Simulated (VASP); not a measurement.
# KHF2 (I4/mcm) in VASP: single point with PBE

Aim: the single point of KHF2 with PBE.

All numbers are computed with VASP 6.6.1; they aren't measurements. Logs are shortened: lines on timing, memory, paths and dates and some standing lists are left out, and cuts for length are marked.

## 1. Starting point

The structure is tetragonal, space group I4/mcm (No. 140). Conventional cell: a = 5.670 Å, b = 5.670 Å, c = 6.810 Å, α = 90.00°, β = 90.00°, γ = 90.00°. K (site symmetry 422) is surrounded by 8 F at 2.77 Å. Around H (site symmetry mmm) lie 2 F at 1.13 Å. Around F (site symmetry m2m) lie 1 H at 1.13 Å.

## 2. Single point, PBE

File INCAR:

```
SYSTEM = KHF2
PREC = Accurate ; ENCUT = 520
EDIFF = 1E-6 ; ISMEAR = 0
SIGMA = 0.1 ; LREAL = .False.
LASPH = .True. ; NELM = 100
ALGO = Fast ; ISIF = 2
LWAVE = .False. ; LCHARG = .True.
GGA = PE ; LELF = .True.
LVHAR = .True. ; NBANDS = 34
```

File KPOINTS:

```
regular mesh
0
Gamma
  4 4 4
  0 0 0
```

File POSCAR:

```
KHF2
1.0
   -2.8350000000      2.8350000000      3.4050000000
    2.8350000000     -2.8350000000      3.4050000000
    2.8350000000      2.8350000000     -3.4050000000
K H F
2 2 4
Direct
    0.2500000000      0.2500000000      0.0000000000
    0.7500000000      0.7500000000      0.0000000000
    0.5000000000      0.0000000000      0.5000000000
    0.0000000000      0.5000000000      0.5000000000
    0.6408000000      0.1408000000      0.7816000000
    0.1408000000      0.3592000000      0.5000000000
    0.3592000000      0.8592000000      0.2184000000
    0.8592000000      0.6408000000      0.5000000000
```

Potentials or basis: VASP PAW PBE potentials, release 64 (K_sv, H, F).

Launch:

```
> cat potpaw_PBE.64/K_sv/POTCAR potpaw_PBE.64/H/POTCAR potpaw_PBE.64/F/POTCAR > POTCAR
> mpirun -np 1 vasp_std > vasp.out
```

OUTCAR:

```text
SYSTEM = KHF2
   PREC = Accurate
   ENCUT = 520
   EDIFF = 1E-6
   ISMEAR = 0
   LREAL = .False.
   LASPH = .True.
   NELM = 100
   ISIF = 2
   GGA = PE

 ion  position               nearest neighbor table
   1  0.250  0.250  0.000-   8 2.77   7 2.77   5 2.77   6 2.77   7 2.77   6 2.77   8 2.77   5 2.77
                             2 3.40   2 3.40
   2  0.750  0.750  0.000-   7 2.77   6 2.77   5 2.77   7 2.77   8 2.77   8 2.77   5 2.77   6 2.77
                             1 3.40   1 3.40
   3  0.500  0.000  0.500-   5 1.13   7 1.13
   4  0.000  0.500  0.500-   6 1.13   8 1.13
   5  0.641  0.141  0.782-   3 1.13   2 2.77   1 2.77   2 2.77   1 2.77
   6  0.141  0.359  0.500-   4 1.13   1 2.77   2 2.77   1 2.77   2 2.77
   7  0.359  0.859  0.218-   3 1.13   2 2.77   1 2.77   1 2.77   2 2.77
   8  0.859  0.641  0.500-   4 1.13   2 2.77   1 2.77   2 2.77   1 2.77

  LATTYP: Found a body centered tetragonal cell.
 ALAT       =     5.6700000000
 C/A-ratio  =     1.2010582011

  Lattice vectors:

 A1 = (  -2.8350000000,   2.8350000000,   3.4050000000)
 A2 = (   2.8350000000,  -2.8350000000,   3.4050000000)
 A3 = (   2.8350000000,   2.8350000000,  -3.4050000000)

Analysis of symmetry for initial positions (statically):
=====================================================================
 Subroutine PRICEL returns:
 Original cell was already a primitive cell.

 Routine SETGRP: Setting up the symmetry group for a
 body centered tetragonal supercell.

 Subroutine GETGRP returns: Found 16 space group operations
 (whereof  8 operations were pure point group operations)
 out of a pool of 16 trial point group operations.

The static configuration has the point symmetry C_4h.
 The point group associated with its full space group is D_4h.

Analysis of symmetry for dynamics (positions and initial velocities):
=====================================================================
 Subroutine PRICEL returns:
 Original cell was already a primitive cell.

 Routine SETGRP: Setting up the symmetry group for a
 body centered tetragonal supercell.

 Subroutine GETGRP returns: Found 16 space group operations
 (whereof  8 operations were pure point group operations)
 out of a pool of 16 trial point group operations.

The dynamic configuration has the point symmetry C_4h.
 The point group associated with its full space group is D_4h.

 Subroutine INISYM returns: Found 16 space group operations
 (whereof  8 operations are pure point group operations),
 and found     1 'primitive' translations

----------------------------------------------------------------------------------------

                                     Primitive cell

  volume of cell :     109.4670

  direct lattice vectors                    reciprocal lattice vectors
    -2.835000000  2.835000000  3.405000000     0.000000000  0.176366843  0.146842878
     2.835000000 -2.835000000  3.405000000     0.176366843  0.000000000  0.146842878
     2.835000000  2.835000000 -3.405000000     0.176366843  0.176366843  0.000000000

  length of vectors
     5.260083174  5.260083174  5.260083174     0.229495303  0.229495303  0.249420381

  position of ions in fractional coordinates (direct lattice)
     0.250000000  0.250000000  0.000000000
     0.750000000  0.750000000  0.000000000
     0.500000000  0.000000000  0.500000000
     0.000000000  0.500000000  0.500000000
     0.640800000  0.140800000  0.781600000
     0.140800000  0.359200000  0.500000000
     0.359200000  0.859200000  0.218400000
     0.859200000  0.640800000  0.500000000

  ion indices of the primitive-cell ions
   primitive index   ion index
                 1           1
                 2           2
                 3           3
                 4           4
                 5           5
                 6           6
                 7           7
                 8           8

----------------------------------------------------------------------------------------

 KPOINTS: regular mesh

Automatic generation of k-mesh.
 Grid dimensions read from file:
 generate k-points for:    4    4    4

 Generating k-lattice:

  Cartesian coordinates                     Fractional coordinates (reciprocal lattice)
     0.000000000  0.044091711  0.036710720     0.250000000  0.000000000 -0.000000000
     0.044091711  0.000000000  0.036710720     0.000000000  0.250000000 -0.000000000
     0.044091711  0.044091711  0.000000000     0.000000000  0.000000000  0.250000000

  Length of vectors
     0.057373826  0.057373826  0.062355095

  Shift w.r.t. Gamma in fractional coordinates (k-lattice)
     0.000000000  0.000000000  0.000000000

 Subroutine IBZKPT returns following result:
 ===========================================

 Found     13 irreducible k-points:

 Following reciprocal coordinates:
            Coordinates               Weight
  0.000000  0.000000  0.000000      1.000000
  0.250000  0.000000 -0.000000      8.000000
  0.500000  0.000000 -0.000000      4.000000
  0.250000  0.250000 -0.000000      8.000000
  0.500000  0.250000 -0.000000     16.000000
 -0.250000  0.250000  0.000000      4.000000
  0.500000  0.500000 -0.000000      2.000000
  0.250000  0.250000  0.250000      2.000000
 -0.250000  0.250000  0.250000      4.000000
  0.500000  0.500000  0.250000      4.000000
 -0.250000  0.500000  0.250000      8.000000
 -0.250000 -0.250000  0.250000      2.000000
  0.500000  0.500000  0.500000      1.000000
   k-points           NKPTS =     13   k-points in BZ     NKDIM =     13   number of bands    NBANDS=     34
   number of dos      NEDOS =    301   number of ions     NIONS =      8
   total plane-waves  NPLWV =  64000
   dimension x,y,z NGX =    40 NGY =   40 NGZ =   40
   dimension x,y,z NGXF=    80 NGYF=   80 NGZF=   80
   ions per type =               2   2   4
   NGX,Y,Z   is equivalent  to a cutoff of  12.64, 12.64, 12.64 a.u.
   NGXF,Y,Z  is equivalent  to a cutoff of  25.28, 25.28, 25.28 a.u.
 SYSTEM =  KHF2
   PREC   = accura    normal or accurate (medium, high low for compatibility)
   ISTART =      0    job   : 0-new  1-cont  2-samecut
   ICHARG =      2    charge: 1-file 2-atom 10-const
   ISPIN  =      1    spin polarized calculation?
   LNONCOLLINEAR =      F non collinear calculations
   LSORBIT =      F    spin-orbit coupling
   LASPH  =      T    aspherical Exc in radial PAW
   ENCUT  =  520.0 eV  38.22 Ry    6.18 a.u.   9.78  9.78  9.78*2*pi/ulx,y,z
   NELM   =    100;   NELMIN=  2; NELMDL= -5     # of ELM steps
   EDIFF  = 0.1E-05   stopping-criterion for ELM
[... 8 lines left out ...]
   TEBEG  =    0.0;   TEEND  =   0.0 temperature during run
   PSTRESS=    0.0 pullay stress
   NELECT =      48.0000    total number of electrons
   NUPDOWN=      -1.0000    fix difference up-down
   EMIN   =  10.00;   EMAX   =-10.00  energy-range for DOS
   EFERMI =   0.00;   METHOD = LEGACY
   ISMEAR =     0;   SIGMA  =   0.10  broadening in eV -4-tet -1-fermi 0-gaus
   EFERMI_NEDOS =   21; number of points for ismear=-14 and -15
   IALGO  =     68    algorithm
   IMIX   =      4    mixing-type and parameters
     AMIX     =   0.40;   BMIX     =  1.00
     AMIX_MAG =   1.60;   BMIX_MAG =  1.00
  volume/ion in A,a.u.               =      13.68        92.34
  Fermi-wavevector in a.u.,A,eV,Ry     =   1.243734  2.350316 21.046501  1.546874
  Thomas-Fermi vector in A             =   2.378032
   LORBIT       =      0    0 simple, 1 ext, 2 COOP (PROOUT), +10 PAW based schemes
   GGA     = PE    functional components
   LHFCALC =     F    Hartree Fock is set to
   AEXX    =    0.0000 exact exchange contribution
   IVDW    =     0    specifies the selected vdW correction
   LEPSILON=     F    determine dielectric tensor
   LRPA    =     F    only Hartree local field effects (RPA)
 non-spin polarized calculation
 RMM-DIIS sequential band-by-band and
 Gauss-broadening in eV      SIGMA  =   0.10
  energy-cutoff  :      520.00
  volume of cell :      109.47
 maximum number of plane-waves:      2981
   NGX = 19   NGY = 19   NGZ = 19

 number of electron      47.9999995 magnetization

 Free energy of the ion-electron system (eV)
  ---------------------------------------------------
  ext. energy  EPLUGINS =         0.00000000
  ---------------------------------------------------
  free energy    TOTEN  =       -34.32907155 eV

  energy without entropy =      -34.32907155  energy(sigma->0) =      -34.32907155

 E-fermi :  -3.0377     XC(G=0):  -8.4130

 val. band max:       -3.5432940981   @ k =   0.5000   0.5000   0.5000
 cond. band min:       3.5549260489   @ k =   0.0000   0.0000   0.0000
 fundamental gap:      7.0982201470
 Fermi energy:        -3.0377005369

 k-point     1 :       0.0000    0.0000    0.0000
  band No.  band energies     occupation
      1     -29.1614      2.00000
      2     -29.0522      2.00000
      3     -24.0588      2.00000
      4     -23.9025      2.00000
      5     -22.7357      2.00000
      6     -22.7357      2.00000
[... 26 lines left out ...]
     33      10.0966      0.00000
     34      11.2218      0.00000

 k-point     2 :       0.2500    0.0000   -0.0000
  band No.  band energies     occupation
      1     -29.1427      2.00000
      2     -29.0657      2.00000
      3     -24.0478      2.00000
      4     -23.9311      2.00000
      5     -22.7407      2.00000
      6     -22.7337      2.00000
[... 26 lines left out ...]
     33       9.4346      0.00000
     34      10.3570      0.00000

 k-point     3 :       0.5000    0.0000   -0.0000
  band No.  band energies     occupation
      1     -29.1016      2.00000
      2     -29.1016      2.00000
      3     -23.9989      2.00000
      4     -23.9989      2.00000
      5     -22.7386      2.00000
      6     -22.7386      2.00000
[... 26 lines left out ...]
     33       9.2966      0.00000
     34       9.3436      0.00000

 k-point     4 :       0.2500    0.2500   -0.0000
  band No.  band energies     occupation
      1     -29.1096      2.00000
      2     -29.0936      2.00000
      3     -24.0362      2.00000
      4     -23.9600      2.00000
      5     -22.7407      2.00000
      6     -22.7385      2.00000
[... 26 lines left out ...]
     33       9.2018      0.00000
     34       9.5402      0.00000

 k-point     5 :       0.5000    0.2500   -0.0000
  band No.  band energies     occupation
      1     -29.1280      2.00000
      2     -29.0743      2.00000
      3     -24.0132      2.00000
      4     -23.9898      2.00000
      5     -22.7428      2.00000
      6     -22.7304      2.00000
[... 214 lines left out ...]
 k-point    11 :      -0.2500    0.5000    0.2500
  band No.  band energies     occupation
      1     -29.1153      2.00000
      2     -29.0833      2.00000
      3     -24.0499      2.00000
      4     -23.9504      2.00000
      5     -22.7523      2.00000
      6     -22.7440      2.00000
[... 26 lines left out ...]
     33       9.2760      0.00000
     34       9.4469      0.00000

 k-point    12 :      -0.2500   -0.2500    0.2500
  band No.  band energies     occupation
      1     -29.1181      2.00000
      2     -29.0863      2.00000
      3     -24.0671      2.00000
      4     -23.9136      2.00000
      5     -22.7468      2.00000
      6     -22.7468      2.00000
[... 26 lines left out ...]
     33       9.5434      0.00000
     34      10.3562      0.00000

 k-point    13 :       0.5000    0.5000    0.5000
  band No.  band energies     occupation
      1     -29.1199      2.00000
      2     -29.0740      2.00000
      3     -24.0766      2.00000
      4     -23.9254      2.00000
      5     -22.7584      2.00000
      6     -22.7584      2.00000
[... 26 lines left out ...]
     33       9.1516      0.00000
     34      10.0638      0.00000

------------------------ aborting loop because EDIFF is reached ----------------------------------------

  FORCE on cell =-STRESS in cart. coord.  units (eV):
  Direction    XX          YY          ZZ          XY          YZ          ZX
  --------------------------------------------------------------------------------------
  -------------------------------------------------------------------------------------
  Total        1.9875074      1.9875074      0.6286956      0.0000000      0.0000000      0.0000000
  in kB       29.0894902     29.0894902      9.2016937      0.0000000      0.0000000      0.0000000
  external PRESSURE =      22.4602247 kB  Pullay stress =       0.0000000 kB

 VOLUME and BASIS-vectors are now :
 -----------------------------------------------------------------------------
  energy-cutoff  :      520.00
  volume of cell :      109.47
      direct lattice vectors                 reciprocal lattice vectors
    -2.835000000  2.835000000  3.405000000     0.000000000  0.176366843  0.146842878
     2.835000000 -2.835000000  3.405000000     0.176366843  0.000000000  0.146842878
     2.835000000  2.835000000 -3.405000000     0.176366843  0.176366843  0.000000000

 POSITION                                       TOTAL-FORCE (eV/Angst)
 -----------------------------------------------------------------------------------
      0.00000      0.00000      1.70250         0.000000     -0.000000      0.000000
      0.00000      0.00000      5.10750         0.000000     -0.000000      0.000000
      0.00000      2.83500      0.00000         0.000000     -0.000000      0.000000
      2.83500      0.00000      0.00000         0.000000     -0.000000      0.000000
      0.79834      3.63334      0.00000         0.425955      0.425955      0.000000
      2.03666      0.79834      0.00000        -0.425955      0.425955      0.000000
      2.03666     -0.79834      3.40500        -0.425955     -0.425955     -0.000000
      0.79834      2.03666      3.40500         0.425955     -0.425955      0.000000
 -----------------------------------------------------------------------------------
    total drift:                                0.000000     -0.000000      0.000000

  FREE ENERGIE OF THE ION-ELECTRON SYSTEM (eV)
  ---------------------------------------------------
  free  energy   TOTEN  =       -34.3290715525 eV

  energy  without entropy=      -34.3290715525  energy(sigma->0) =      -34.32907155
```

It took 59 s on 1 thread of AMD EPYC 9R45 (Zen 5), shared host; peak memory 0.22 GiB.

Results:

```yaml
Free_energy: -34.3291 eV
Pressure: 2.2 GPa
Largest_force: 0.602 eV/Å
Band_gap_on_the_k_mesh: 7.10 eV, indirect (least direct gap 7.15 eV)
```

Forces on the atoms (eV/Å):
```
K    0.000  0.000  0.000
K    0.000  0.000  0.000
H    0.000  0.000  0.000
H    0.000  0.000  0.000
F    0.426  0.426  0.000
F   -0.426  0.426  0.000
F   -0.426 -0.426  0.000
F    0.426 -0.426  0.000
```

Stress tensor (GPa, compression positive):
```
2.91 0.00 0.00
0.00 2.91 0.00
0.00 0.00 0.92
```

Levels at points of the mesh, in eV from the valence-band top:
```
           k point  band 20  band 21  band 22  band 23  band 24  band 25  band 26  band 27  band 28  band 29
(0.00, 0.00, 0.00)    -0.27    -0.27    -0.14    -0.14    -0.05     7.10     9.90    10.75    10.88    11.66
(0.50, 0.00, 0.00)    -0.40    -0.33    -0.33    -0.25    -0.25     9.56     9.56    11.45    11.45    11.72
(0.50, 0.50, 0.00)    -0.43    -0.23    -0.22    -0.20    -0.17     9.80     9.96    10.28    10.57    10.97
(0.50, 0.50, 0.50)    -0.26    -0.26    -0.19    -0.19     0.00     9.59    10.20    10.69    11.05    11.30
```

A k mesh can miss the band edges.
